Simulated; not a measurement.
The system is Ti3Al.

```xyz
4
Lattice="0.0000 3.2318 3.2318 3.2318 0.0000 3.2318 3.2318 3.2318 0.0000" Properties=species:S:1:pos:R:3 pbc="T T T"
Ti    0.0000    0.0000    0.0000
Ti    1.6159    1.6159    1.6159
Ti    4.8477    4.8477    4.8477
Al    3.2318    3.2318    3.2318
```

The cell comes from a database or a generator and needn't be the stable form of this composition.

Base run:

```yaml
Program: an electronic-structure code
Functional: PBEsol
Potentials_or_basis: all-electron LAPW, scalar-relativistic
Cutoff: 217 eV
Density_cutoff: 868 eV
Basis_error_allowed: 0.002 eV/atom
k_mesh: 7 × 7 × 7
Occupations: fermi-dirac, width 0.05 eV
Spin: no spin polarisation
```

Its results: pressure -4.8 GPa.

Task: After a change of settings the same cell gave: pressure -8.6 GPa. Which change was it?
A. functional from PBEsol to LDA
B. functional from PBEsol to r2SCAN
C. basis error allowed from 0.002 eV/atom to 0.001 eV/atom

Result: A.

LDA binds more tightly than PBEsol, so the same cell stands under less pressure.

Not every run made on this cell is shown here.

Time and hardware: 4 timed runs behind this (inputs of 4 atoms) took 3.5 to 6.9 s of wall time each, on 2 threads of AMD EPYC 9R45 (Zen 5) or Intel Xeon Platinum 8259CL (Skylake/Cascade Lake). The hosts were shared with other jobs. The program was a development build.
